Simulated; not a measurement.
The cell is YCuTe2 (P3m1) from a database structure; cell and atoms were relaxed with r2SCAN. Y is surrounded by 6 Te at 3.03–3.15 Å; Cu is surrounded by 4 Te at 2.60–2.61 Å; Te is surrounded by 1 Cu at 2.61 Å and 3 Y at 3.03 Å; Te is surrounded by 3 Cu at 2.60 Å and 3 Y at 3.15 Å.

Space group P3m1 (No. 156). a = 4.348 Å, b = 4.348 Å, c = 6.895 Å, α = 90.00°, β = 90.00°, γ = 120.00°

| atom | site | symmetry | x | y | z |
| --- | --- | --- | --- | --- | --- |
| Y | 1a | 3m. | 0.0000 | 0.0000 | 0.9901 |
| Cu | 1b | 3m. | 0.3333 | 0.6667 | 0.3652 |
| Te | 1b | 3m. | 0.3333 | 0.6667 | 0.7443 |
| Te | 1c | 3m. | 0.6667 | 0.3333 | 0.2664 |

The questions ask for values computed with an electronic-structure code on this geometry. The values are computed, non-magnetic, and not measurements.

Given (12×12×4 mesh): The PBE gap is indirect, 0.56 eV (Γ to L), below the direct gap of 1.28 eV at Γ.

Question: What does PBE+SOC give for the gap (12×12×4 mesh)?

Answer: The PBE+SOC gap is indirect, 0.33 eV (Γ to L), below the direct gap of 1.05 eV at Γ. The gap differs by -0.23 eV from PBE's.

Question: What does r2SCAN give for the gap (12×12×4 mesh)?

Answer: The r2SCAN gap is indirect, 0.83 eV (Γ to L), below the direct gap of 1.66 eV at L. The gap differs by +0.27 eV from PBE's.

Question: Estimate the gap with HSE06 on 6×6×4.

Answer: The HSE06 gap is indirect, 1.19 eV (Γ to L), below the direct gap of 2.12 eV at Γ. The gap differs by +0.63 eV from PBE's.

Question: Estimate the gap with PBE0 on 6×6×4.

Answer: The PBE0 gap is indirect, 1.80 eV (Γ to L), below the direct gap of 2.75 eV at Γ. The gap differs by +1.24 eV from PBE's.

Only the levels marked +SOC include spin-orbit coupling.

The meshes of the hybrids are coarse, so their gaps aren't converged to the digits shown.

Time and hardware: 7 timed runs behind this (inputs of 4 atoms) took 24 s to 4.7 min of wall time each (median 60 s), on 2 threads of Arm Neoverse V2. Of these: PBE relaxation, 24 s; PBE band structure, 27 s; r2SCAN single point, 41 s; r2SCAN relaxation, 60 s; PBE0 single point, 4.3 min; HSE06 single point, 4.7 min. Launch command: `dft run input.yaml --threads 2 --pin off --max-ram 2211MiB --backend cpu --events-out ev --progress --plain --runs-dir out`. The times give a sense of scale, and aren't a controlled comparison. The hosts were shared, and the program was a development build.
